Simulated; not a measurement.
# GaAs (F-43m): further runs

Aim: see how the results for GaAs move with the level of theory and the settings. Levels: LDA, PBE. Tasks: elastic constants, band structure.

All numbers are computed with an electronic-structure code; they aren't measurements. Logs are shortened: lines on timing, memory, paths and dates and some standing lists are left out, and cuts for length are marked.

**What was measured.**

“Evidence of valence band perturbations in GaAsN/GaAs(001): A combined variable-angle spectroscopic ellipsometry and modulated photoreflectance investigation”, 2008, arxiv:0805.2212 reports, for a bulk crystal of GaAs at 300 K: band gap 1.418 ± 0.005 eV (direct); band gap 1.412 ± 0.01 eV (direct).

How close the calculation comes is told below.

**1. Starting point**

The structure is cubic, space group F-43m (No. 216). Conventional cell: a = 5.654 Å, b = 5.654 Å, c = 5.654 Å, α = 90.00°, β = 90.00°, γ = 90.00°. Around As (site symmetry -43m) lie 4 Ga at 2.45 Å. Ga (site symmetry -43m) is surrounded by 4 As at 2.45 Å.

**2. Elastic constants, LDA**

input.yaml

```yaml
crystal:
  lattice:
    - [0.0, 2.82685, 2.82685]
    - [2.82685, 0.0, 2.82685]
    - [2.82685, 2.82685, 0.0]
  atoms:
    - { symbol: As, position: [0.75, 0.75, 0.75] }
    - { symbol: Ga, position: [0.0, 0.0, 0.0] }
hamiltonian:
  xc: lda
  pseudopotentials: { kind: paw }
kpoints:
  mp_grid: { grid: [7, 7, 7] }
scf:
  occupations: { method: fixed }
output:
  forces: true
  stress: true
elastic:
  mode: relaxed_ion
  stencil: two_point
```

Potentials or basis: built-in PAW.

Launch:

```console
$ dft run input.yaml --threads 2 --pin off --max-ram 5120MiB --backend cpu --events-out ev --progress --plain --runs-dir out
```

Output:

```text
Warning: RAYON_NUM_THREADS=2 ignored (pool sized by the plan → 2); use --threads N
Engine: dft, x86_64-unknown-linux-gnu
Pseudopotentials: kind: paw
Pseudopotential: As, paw, valence charge 15, recommended cutoff 420 eV (normal), As.paw
Pseudopotential: Ga, paw, valence charge 13, recommended cutoff 420 eV (normal), Ga.paw
Functional definition: SPW92
  exchange = slater_x
  correlation = pw_c
Crystal: 2 atoms, lattice volume = 45.179 Å³
Basis set: ecut = 420 eV, 893 PW (Γ)
Bands: 18, of which v1, the nominal top of the filled ones, is band 14 counted from 1 (13 counted from 0)
Symmetry: 24 space group operations
Space group: F-43m (ITA 216), of the structure as read, at distance tolerance 3.6e-5 Å
k-points: 20 of 343 (time reversal used)
Non-local potential: As, projectors of the file, l = 0: 2, l = 1: 2, l = 2: 3, l = 3: 1
Non-local potential: Ga, projectors of the file, l = 0: 2, l = 1: 2, l = 2: 3, l = 3: 1
PAW form: soft (Blöchl's): semilocal exchange-correlation on the pseudo side does not see the compensation charge
PAW frozen core: As, regenerated for the run's functional, and the local potential with it (the file was generated under x = pbe(κ = 0.804, μ = 0.2195149727645171), c = pbe(β = 0.06672455060314922))
PAW frozen core: Ga, regenerated for the run's functional, and the local potential with it (the file was generated under x = pbe(κ = 0.804, μ = 0.2195149727645171), c = pbe(β = 0.06672455060314922))
PAW one-centre angular grid: As, 590 points (default); XC on 64 Gauss nodes
PAW one-centre angular grid: Ga, 590 points (default); XC on 64 Gauss nodes
Initial density: superposition of atomic densities (neutral atoms: chi_scale 0, normalization atom), corrected by the library's trained network
Initial wavefunctions: pseudopotential atomic-orbital guess
Functional: x = slater, c = lda
SCF iter   1: F=—  HF=-8481.281323 eV  |F-HF|=—  |Δ(HF+E_count)|=         —  Δρ=4.92e-3  dr2=7.08e-3  ethr=1.77e-3  ⟨swp⟩=4.8  Hψ=1488  notcnv=0  defer=33
preconditioner: auto → none  [insulator: Δε(μ)=0.256 eV  Ē_g=15.461 eV  n_scr=14 (ndim 8)  ℏωp=23.4 eV  f_vac=0.086  ε∞_Penn≈3.3]
SCF iter   2: F=—  HF=-8481.278462 eV  |F-HF|=—  |Δ(HF+E_count)|=   2.86e-3  Δρ=2.45e-3  dr2=1.04e-3  ethr=2.53e-5  ⟨swp⟩=2.6  Hψ=764  notcnv=0  defer=35
SCF iter   3: F=—  HF=-8481.278396 eV  |F-HF|=—  |Δ(HF+E_count)|=   6.53e-5  Δρ=6.83e-4  dr2=1.91e-4  ethr=3.73e-6  ⟨swp⟩=2.0  Hψ=585  notcnv=0  defer=35
SCF iter   4: F=—  HF=-8481.278316 eV  |F-HF|=—  |Δ(HF+E_count)|=   8.02e-5  Δρ=2.50e-4  dr2=1.22e-5  ethr=6.82e-7  ⟨swp⟩=2.0  Hψ=585  notcnv=0  defer=35
SCF iter   5: F=—  HF=-8481.278322 eV  |F-HF|=—  |Δ(HF+E_count)|=   5.34e-6  Δρ=1.57e-5  dr2=9.08e-8  ethr=4.37e-8  ⟨swp⟩=2.0  Hψ=462  notcnv=0
SCF iter   6: F=—  HF=-8481.278318 eV  |F-HF|=—  |Δ(HF+E_count)|=   4.03e-6  Δρ=3.78e-6  dr2=3.43e-9  ethr=3.24e-10  ⟨swp⟩=3.0  Hψ=605  notcnv=0
SCF iter   7: F=—  HF=-8481.278318 eV  |F-HF|=—  |Δ(HF+E_count)|=  8.53e-10  Δρ=7.63e-7  dr2=1.32e-10  ethr=1.22e-11  ⟨swp⟩=2.0  Hψ=585  notcnv=0
SCF iter   8: F=—  HF=-8481.278318 eV  |F-HF|=—  |Δ(HF+E_count)|=    0.00e0  Δρ=1.68e-7  dr2=6.98e-12  ethr=4.71e-13 (applied; sched 1.00e-12)  ⟨swp⟩=2.0  Hψ=640  notcnv=0
SCF iter   9: F=—  HF=-8481.278318 eV  |F-HF|=—  |Δ(HF+E_count)|=  7.28e-12  Δρ=2.18e-8  dr2=5.36e-14  ethr=1.00e-12  ⟨swp⟩=4.0  Hψ=1925  notcnv=0
SCF iter  10: F=-8481.278318 eV  HF=-8481.278318 eV  |F-HF|=3.64e-12  |Δ(HF+E_count)|=  1.82e-12  Δρ=3.78e-9  dr2=2.27e-15  ethr=1.00e-12  ⟨swp⟩=4.0  Hψ=1128  notcnv=0
SCF 1 converged in 10 iterations: F = -8481.278318 eV  dr2 = 2.27e-15
Crystal: 2 atoms, lattice volume = 45.089 Å³
Symmetry: 8 space group operations
k-points: 40 of 343 (time reversal used)
Initial density: handed on by an earlier stage of this run
Initial wavefunctions: those handed on with the density
iter 1 solved again at ethr=2.37e-8 eV; its pass at ethr=3.10e-3 eV (dr2=6.64e-6 eV) is discarded
SCF iter   1: F=—  HF=-8481.279341 eV  |F-HF|=—  |Δ(HF+E_count)|=         —  Δρ=1.12e-4  dr2=5.97e-6  ethr=2.37e-8  ⟨swp⟩=2.4  Hψ=3656  notcnv=0  defer=44
preconditioner: auto → none  [insulator: Δε(μ)=0.290 eV  Ē_g=15.469 eV  n_scr=14 (ndim 8)  ℏωp=23.5 eV  f_vac=0.071  ε∞_Penn≈3.3]
SCF iter   2: F=—  HF=-8481.279340 eV  |F-HF|=—  |Δ(HF+E_count)|=   7.75e-7  Δρ=5.10e-5  dr2=9.35e-7  ethr=2.13e-8  ⟨swp⟩=1.8  Hψ=790  notcnv=0  defer=7
SCF iter   3: F=—  HF=-8481.279341 eV  |F-HF|=—  |Δ(HF+E_count)|=   7.29e-7  Δρ=9.89e-6  dr2=5.49e-8  ethr=3.34e-9  ⟨swp⟩=2.7  Hψ=1222  notcnv=0
SCF iter   4: F=—  HF=-8481.279341 eV  |F-HF|=—  |Δ(HF+E_count)|=   2.61e-8  Δρ=3.43e-6  dr2=2.65e-9  ethr=1.96e-10  ⟨swp⟩=2.0  Hψ=1280  notcnv=0
[... 32 lines left out ...]
SCF iter   1: F=—  HF=-8481.278286 eV  |F-HF|=—  |Δ(HF+E_count)|=         —  Δρ=5.58e-5  dr2=5.22e-7  ethr=1.86e-9  ⟨swp⟩=2.0  Hψ=5025  notcnv=0
preconditioner: auto → none  [insulator: Δε(μ)=0.276 eV  Ē_g=15.459 eV  n_scr=14 (ndim 8)  ℏωp=23.4 eV  f_vac=0.072  ε∞_Penn≈3.3]
[... 33 lines left out ...]
relax step   1: F+E_penalty+E_count = -8481.27827665 eV  Δ(F+E_penalty+E_count) = +0.000e0 eV  max|allowed force component| = 1.296e-2 eV/Å  Δτ_max = 0.0000 Å  (10 SCF iters, accepted)
iter 1 solved again at ethr=3.22e-9 eV; its pass at ethr=3.10e-3 eV (dr2=9.03e-7 eV) is discarded
SCF iter   1: F=—  HF=-8481.278286 eV  |F-HF|=—  |Δ(HF+E_count)|=         —  Δρ=7.33e-5  dr2=9.04e-7  ethr=3.22e-9  ⟨swp⟩=2.0  Hψ=5025  notcnv=0
SCF iter   2: F=—  HF=-8481.278286 eV  |F-HF|=—  |Δ(HF+E_count)|=   2.35e-7  Δρ=3.11e-5  dr2=1.53e-7  ethr=3.22e-9  ⟨swp⟩=2.0  Hψ=1606  notcnv=0
SCF iter   3: F=—  HF=-8481.278286 eV  |F-HF|=—  |Δ(HF+E_count)|=   2.05e-8  Δρ=2.76e-6  dr2=1.05e-9  ethr=5.48e-10  ⟨swp⟩=2.5  Hψ=1748  notcnv=0
SCF iter   4: F=—  HF=-8481.278286 eV  |F-HF|=—  |Δ(HF+E_count)|=   1.23e-9  Δρ=6.02e-7  dr2=7.56e-11  ethr=3.76e-12  ⟨swp⟩=2.0  Hψ=1745  notcnv=0
SCF iter   5: F=—  HF=-8481.278286 eV  |F-HF|=—  |Δ(HF+E_count)|=  4.91e-11  Δρ=1.33e-7  dr2=8.09e-12  ethr=2.70e-13 (applied; sched 1.00e-12)  ⟨swp⟩=2.0  Hψ=1728  notcnv=0
SCF iter   6: F=—  HF=-8481.278286 eV  |F-HF|=—  |Δ(HF+E_count)|=  5.46e-12  Δρ=5.29e-8  dr2=1.04e-12  ethr=2.89e-14 (applied; sched 1.00e-12)  ⟨swp⟩=2.0  Hψ=2044  notcnv=0
SCF iter   7: F=-8481.278286 eV  HF=-8481.278286 eV  |F-HF|=1.82e-12  |Δ(HF+E_count)|=  1.82e-12  Δρ=1.15e-8  dr2=4.42e-14  ethr=1.00e-12  ⟨swp⟩=3.0  Hψ=4721  notcnv=0
SCF 9 converged in 7 iterations: F = -8481.278286 eV  dr2 = 4.42e-14
relax step   2: F+E_penalty+E_count = -8481.27828597 eV  Δ(F+E_penalty+E_count) = -9.321e-6 eV  max|allowed force component| = 1.410e-7 eV/Å  Δτ_max = 0.0007 Å  (7 SCF iters, accepted)
iter 1 solved again at ethr=1.00e-12 eV; its pass at ethr=3.10e-3 eV (dr2=8.01e-14 eV) is discarded
SCF iter   1: F=—  HF=-8481.278286 eV  |F-HF|=—  |Δ(HF+E_count)|=         —  Δρ=1.15e-8  dr2=4.38e-14  ethr=1.00e-12  ⟨swp⟩=2.4  Hψ=5269  notcnv=0
SCF iter   2: F=-8481.278286 eV  HF=-8481.278286 eV  |F-HF|=1.82e-12  |Δ(HF+E_count)|=  5.46e-12  Δρ=5.31e-9  dr2=5.24e-15  ethr=1.00e-12  ⟨swp⟩=4.0  Hψ=4069  notcnv=0
SCF 10 converged in 2 iterations: F = -8481.278286 eV  dr2 = 5.24e-15
SCF converged after 10 iterations
Free energy (F): -8481.278318 eV
Harris-Foulkes:  -8481.278318 eV  (|F-HF|=3.64e-12)
Internal energy: -8481.278318 eV  (E = F + TS)
E sigma→0 (E₀):  -8481.278318 eV
Fermi energy:    7.874241 eV
--- Per-component energies (eV) ---
  E_band       = -323.727550
  E_kinetic    = 220.212957
  E_local      = -3927.125512  (includes V_loc(G=0)·N_el)
  E_nonlocal   = -238.531653
  E_hartree    = 1973.805682
  E_xc         = -147.884207
  E_vxc        = -138.347932  (∫ρ·V_xc dr)
  E_paw        = -3666.831362  (= ΣΔE_a)
  E_vpaw       = -187.546626  (= ΣTr[D̂ρ^β])
  E_aug_tail   = -0.000146  (compensation charges beyond the density's cutoff)
  E_ewald      = -2698.727786
  E_core_change = 3.803710  (= ΣΔE_core)
  E_smearing   = -0.000000  (= −TS)
  E_closure    = -0.000000  (closes the sum)
  Σ components = -8481.278318   (vs F -8481.278318, Δ=0.00e0)
--- Forces (eV/Å), atoms counted from 1 ---
  atom   1  As     0.00000000    -0.00000000    -0.00000000
  atom   2  Ga    -0.00000000     0.00000000     0.00000000
  max |Σ_I F_I| component: 1.62e-16 eV/Å
--- Stress (GPa, compression-positive) ---
       -1.922103      -0.000000      -0.000000
        0.000000      -1.922103       0.000000
       -0.000000       0.000000      -1.922103
  P = ⅓ Tr σ = -1.9221 GPa (-19.221 kbar)
--- Band table (eV; the first three rows and the last of 20) ---
  k-point 0: bands = ["-27.4158", "-27.4158", "-27.4158", "-27.4057", "-27.4057", "-7.0311", "-7.0311", "-7.0311", "-6.9532", "-6.9532", "-4.9092", "7.8742", "7.8742", "7.8742", "8.1565", "11.5578", "11.5578", "11.5578"]
  k-point 1: bands = ["-27.4157", "-27.4156", "-27.4156", "-27.4057", "-27.4057", "-7.0480", "-7.0266", "-7.0266", "-6.9534", "-6.9534", "-4.6728", "5.5151", "7.5763", "7.5763", "9.3510", "11.9906", "11.9906", "12.1590"]
  k-point 2: bands = ["-27.4156", "-27.4152", "-27.4152", "-27.4056", "-27.4056", "-7.0821", "-7.0178", "-7.0178", "-6.9525", "-6.9525", "-4.0304", "3.1127", "7.0778", "7.0778", "9.0676", "12.4932", "12.4932", "14.2607"]
  k-point 19: bands = ["-27.4156", "-27.4149", "-27.4141", "-27.4059", "-27.4052", "-7.1277", "-7.0004", "-6.9889", "-6.9637", "-6.9495", "-2.4403", "1.2349", "4.0401", "5.0863", "11.0864", "12.9994", "13.7881", "14.4651"]
--- Elastic constants: 2 strain directions × 2 members + reference (group order 24) ---
  dense FFT box of the reference and of every strained cell: 27×27×27
  strains applied: 11, 23; error gains: componentwise 1.00 (the most a stress slope's error grows in a printed constant), spectral 1.73 (1 for all six strains in a standard setting)
  C = ∂σ_k/∂η_j (tension-positive GPa; Voigt order 11 22 33 23 13 12):
       108.168     44.221     44.221     -0.000      0.000      0.000
        44.221    108.168     44.221     -0.000      0.000      0.000
        44.221     44.221    108.168     -0.000      0.000      0.000
        -0.000      0.000      0.000     55.837      0.000     -0.000
        -0.000     -0.000     -0.000     -0.000     55.837     -0.000
         0.000     -0.000      0.000     -0.000     -0.000     55.837
  reference stress σ⁰ (GPa):      1.922      1.922      1.922     -0.000      0.000      0.000
  C* (energy form; C + prestress term) asymmetry max|C*_kj − C*_jk| = 2.842e-14 GPa — a small one proves nothing (zero by symmetry where the batch's group is 432, −43m or m−3m); a large one is finite-difference/SCF noise where every solve meets its electron count
  moduli (Voigt/Reuss/Hill, GPa): K = 65.54/65.54/65.54   G = 46.29/43.00/44.65   E = 109.15   ν = 0.222
  mechanically stable: yes (min eigenvalue of sym C = 55.84 GPa)
  strain η (Voigt 11):  stress-route row diagonal C_11 = 108.17 GPa, energy-path curvature d²(F+E_count+ΔE)/dδ²/Ω₀ = 108.16 GPa
         δ    σ_11 (GPa)             F (eV)   n_scf  n_hpsi   n_pw
    -2.000e-3       1.7051       -8481.2793409       8   13224    897   relax 0 steps, max|allowed force component| 8.67e-19 eV/Å
     2.000e-3       2.1378       -8481.2771700       5    8884    905   relax 0 steps, max|allowed force component| 3.25e-18 eV/Å
  strain η (Voigt 23):  stress-route row diagonal C_44 = 55.84 GPa, energy-path curvature d²(F+E_count+ΔE)/dδ²/Ω₀ = 54.96 GPa
         δ    σ_23 (GPa)             F (eV)   n_scf  n_hpsi   n_pw
    -2.000e-3      -0.1117       -8481.2782860       2    9866    903   relax 3 steps, max|allowed force component| 3.51e-8 eV/Å
     2.000e-3       0.1117       -8481.2782860       2    9921    903   relax 2 steps, max|allowed force component| 1.41e-7 eV/Å
```

Wall time 6 s (2 threads of AMD EPYC 9R45 (Zen 5), shared host); peak memory 0.46 GiB.

Results:

```yaml
Free_energy: -8481.2783 eV
Pressure: -1.9 GPa
Band_gap_on_the_k_mesh: 0.28 eV, direct
Elastic_constants_C11_C12_C44: 108, 44, 56 GPa
Voigt_bulk_modulus: 66 GPa
```

Levels at points of the mesh, in eV from the valence-band top:
```
           k point  band 12  band 13  band 14  band 15  band 16  band 17
(0.00, 0.00, 0.00)     0.00     0.00     0.00     0.28     3.68     3.68
```

Elastic tensor in Voigt notation (GPa, in the Cartesian axes of the cell as first typed):
```
108  44  44   0   0   0
 44 108  44   0   0   0
 44  44 108   0   0   0
  0   0   0  56   0   0
  0   0   0   0  56   0
  0   0   0   0   0  56
```

Caveat: odd divisions of the mesh miss points on the zone boundary, where band edges often lie, so the gap on the mesh can be too wide; the PAW data sets come from PBE, with cores solved anew for the run's functional, which leaves a small shift of forces and pressure.

(Part 1 of 2 ends here.)
